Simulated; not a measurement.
# GaP: O on a P site

All numbers are calculated (PBEsol, collinear spin where a state has unpaired electrons to hold, no spin-orbit coupling; PAW set soft_2, 420 eV, k-mesh 2×2×2 shifted by half a step), not measured.

The relaxed host crystal (Kohn–Sham gap 1.45 eV over the whole zone):

```
Ga P
1.0
     0.00000    2.71922    2.71922
     2.71922    0.00000    2.71922
     2.71922    2.71922    0.00000
Ga P
1 1
Direct
  0.00000 0.00000 0.00000
  0.25000 0.25000 0.25000
```

Supercell of 32 atoms, rows of the matrix [[-1,3,-1],[3,-1,-1],[-1,-1,-1]] times the cell vectors; O on a P site at (0.250, 0.250, 0.250) in fractions of the cell above. Atoms are relaxed at the host's cell; charged cells sit in a uniform background.

Distances from the O atom (Å), by shell of the perfect crystal:

```
shell  perfect crystal  charge +1  charge 0
 4 Ga             2.35       2.17      2.14
```

```
charge  moment of the cell (μB)  moment on O (μB)  gap of the cell on the mesh (eV)                         carriers
    +1                     0.00              0.00                              1.11                none in the bands
     0                     0.50              0.01                              0.00  level in the gap, partly filled
```

On this mesh the host's own supercell has a gap of 2.18 eV.

At charge 0 a level in the gap is left partly filled; a distortion or another spin state could split it and lower the energy.

Formation energy of the neutral defect: -0.46 eV, taking atoms from and to the elements' standard states (no corrections for gases), so it belongs to those chemical potentials alone.

A negative value doesn't mean that the atoms enter by themselves: with the elements as reservoirs, compounds of them would form first.

Charge-transition levels, with point-charge and potential-alignment terms: (+1/0) lies 0.67 eV above the valence band top. Lowest charge for a Fermi level at the valence band top: +1, at mid gap: 0, at the conduction band bottom: 0 (among the charges +1, 0).

Relaxed cell at charge 0:

```
GaP O_P charge 0
1.0
     5.4384   -5.4384    5.4384
    -5.4384    5.4384    5.4384
    -5.4384   -5.4384   -5.4384
Ga O P
16 1 15
Direct
  0.2500 0.2272 0.5000
  0.4980 0.2480 0.2462
  0.7518 0.2538 0.0018
  0.0020 0.4982 0.5000
  0.2500 0.4982 0.2520
  0.9962 0.2480 0.7480
  0.7482 0.7520 0.5000
  0.5038 0.5018 0.0018
  0.7518 0.5018 0.7538
  0.0228 0.7728 0.2728
  0.4772 0.0000 0.5000
  0.2500 0.7520 0.9982
  0.7482 0.0000 0.2520
  0.4980 0.7462 0.7480
  0.0020 0.0000 0.9982
  0.2500 0.0000 0.7272
  0.2500 0.0000 0.5000
  0.4960 0.0000 0.2534
  0.7500 0.0000 0.0000
  0.0034 0.2460 0.5000
  0.2500 0.2460 0.2534
  0.0034 0.0000 0.7460
  0.7500 0.5000 0.5000
  0.4966 0.2466 0.9927
  0.7427 0.2466 0.7466
  0.0040 0.5073 0.2540
  0.4960 0.7534 0.5000
  0.2500 0.5000 0.0000
  0.7573 0.7540 0.2540
  0.4966 0.4927 0.7466
  0.0040 0.7540 0.0073
  0.2500 0.7534 0.7460
```

Caveats: semilocal functionals make gaps too small, which shifts levels too; small supercell, so energies and levels can be off by tenths of an eV; the atoms kept the symmetry of the start, so a distorted state could lie lower; the program doubts the potential alignment, as is usual in cells this small.

Timing: 6 of the runs behind this took 1.4 to 71 s of wall time each (median 5.4 s), on 8 threads of Arm Neoverse V1. For example: PBEsol cell relaxation (2 atoms), 1.7 s; PBEsol single point (32 atoms), 4.9 s; PBEsol phonon run, 5.9 s; PBEsol relaxation (2 runs, 32 atoms), 22 to 71 s each. Launch command: `dft run input.yaml --threads 8 --pin off --max-ram 16384MiB --backend cpu --events-out ev --progress --plain --runs-dir out`. Each time covers all that its run computed. The machines were shared with other jobs. The program was a development build.
